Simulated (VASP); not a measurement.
AgI:

```
I Ag
1.0
     0.00000    3.23650    3.23650
     3.23650    0.00000    3.23650
     3.23650    3.23650    0.00000
I Ag
1 1
Direct
  0.75000 0.75000 0.75000
  0.00000 0.00000 0.00000
```

Measurements of this composition are mostly on another form, of space group No. 229.

Base run:

| Item | Value |
| --- | --- |
| Program | VASP 6.6.1 |
| Functional | LDA |
| Potentials or basis | VASP PAW LDA potentials, release 64 (I, Ag) |
| Cutoff | 520 eV |
| k mesh | 8 × 8 × 8 |
| Occupations | gaussian, width 0.02 eV |
| Spin | no spin polarisation |

Its results: band gap on the k mesh 1.09 eV, direct; pressure -2.1 GPa.

Problem. The run is repeated on the same cell with these changes: functional from LDA to PBE; potentials or basis from VASP PAW LDA potentials, release 64 (I, Ag) to VASP PAW PBE potentials, release 64 (I, Ag). What comes out?

Solution. Band gap on the k mesh 1.34 eV, direct; pressure 2.2 GPa.

Caveats: spin-orbit coupling is left out, which moves the levels of the heavy elements.

Wall time of the runs with 2 atoms in the input: PBE band structure, 41 s; LDA band structure, 41 s. They ran on one MPI rank of AMD EPYC 9R45 (Zen 5). Launch command: `mpirun -np 1 vasp_std > vasp.out`. This isn't a like-for-like benchmark. The hosts were shared with other jobs.
